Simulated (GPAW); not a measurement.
Wanted: an ASE script for a GPAW 26.7.0 run.

```
Task                : single point
Functional          : PBE
Potentials or basis : GPAW PAW data sets (gpaw-data 1.2.1)
Cutoff              : 600 eV
Basis               : pw
k mesh              : 13 × 13 × 13
Occupations         : fermi-dirac, width 0.05 eV
Spin                : no spin polarisation
Maxiter             : 100
```

The structure of Zr lies in Zr.xyz:

```xyz
1
Lattice="-1.8100000000 1.8100000000 1.8100000000 1.8100000000 -1.8100000000 1.8100000000 1.8100000000 1.8100000000 -1.8100000000" Properties=species:S:1:pos:R:3 pbc="T T T"
Zr     0.0000000000      0.0000000000      0.0000000000
```

This isn't the form of Zr at room conditions, which is hcp.

These files were run (other wordings do the same):

run.py

```python
from ase.dft.bandgap import bandgap
from ase.io import read, write
from ase.units import GPa
from gpaw import GPAW, PW

atoms = read('Zr.xyz')

calc = GPAW(mode=PW(600),
            xc='PBE',
            kpts={'size': (13, 13, 13), 'gamma': True},
            occupations={'name': 'fermi-dirac', 'width': 0.05},
            nbands=14,
            convergence={'density': 1e-05, 'energy': 1e-05},
            maxiter=100,
            txt='gpaw.txt')
atoms.calc = calc
energy = atoms.get_potential_energy()
forces = atoms.get_forces()
stress = atoms.get_stress()
calc.write('gs.gpw')
write('result.traj', atoms)
print(f'Energy: {energy:.6f} eV')
print('Forces (eV/A):')
print(forces.round(4))
print('Stress (GPa):', (stress / GPa).round(3))
print('Fermi level:', round(calc.get_fermi_level(), 4), 'eV')
print(f'Gap: {bandgap(calc)[0]:.4f} eV, direct: {bandgap(calc, direct=True)[0]:.4f} eV')
```

Potentials or basis: GPAW PAW data sets (gpaw-data 1.2.1), pw.

Command:

```console
$ OMP_NUM_THREADS=1 python run.py
```

Results of the run:

```
Pressure               : -3.5 GPa
Band gap on the k mesh : none (metal or under the smearing width)
```

Wall time 18 s on 1 thread of Arm Neoverse V1, with other jobs on the host, peak memory 0.14 GiB.
